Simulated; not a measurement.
## Calculated ¹¹⁹Sn Mössbauer parameters for KSnSb

Cell: a measured structure from the Crystallography Open Database (COD), ions relaxed with PBE at fixed cell.

Space group P6_3mc (No. 186); a = 4.3500, c = 13.1410 Å, γ = 120.00°.

| site | Wyckoff | site symmetry | x | y | z |
| --- | --- | --- | --- | --- | --- |
| K | 2b | 3m. | 0.3333 | 0.6667 | 0.7017 |
| Sn | 2a | 3m. | 0.0000 | 0.0000 | 0.0017 |
| Sb | 2b | 3m. | 0.3333 | 0.6667 | 0.3907 |

One atom of each set is listed.

All values are calculated (DFT, PBE, plane waves and PAW, scalar-relativistic, 420 eV cutoff, Γ-centred 7×7×2 k-points, Fermi–Dirac smearing 0.02 eV), not measured.

Isomer shifts (against SnO₂) follow from the electron density at the nucleus, δ = α(ρ − ρ₀), with α = 0.099 mm s⁻¹ a₀³ and ρ₀ = 183191.44 a₀⁻³ from a line fitted to 8 measured compounds at this level of theory (rms miss 0.12 mm/s). ΔE_Q = ½eQV_zz(1 + η²/3)^½ with Q = -0.132 b for the 23.9 keV state.

**Question.** Where do the absorption lines lie?

**Answer.** Sn (2 atoms a cell): δ = 2.40, |ΔE_Q| = 1.03 mm/s, a doublet at 1.89 and 2.92 mm/s.

Without spin–orbit coupling (the program notes it for Sb and Sn) the gradients can shift by some per cent, and by up to a factor of two, as the program warns. With a gap of 0.5 eV on this mesh, the gradients can still move by some per cent as the k-mesh gets denser.

Time and hardware: the run behind this (6 atoms in its input) took 11 s of wall time on one thread of AMD EPYC 9R45 (Zen 5), with a peak memory of 0.61 GiB. Command: `dft run input.yaml --threads 1 --pin off --max-ram 3072MiB --backend cpu --events-out ev --progress --plain --runs-dir out`. The host was shared, so the time is rough. The program was a development build.
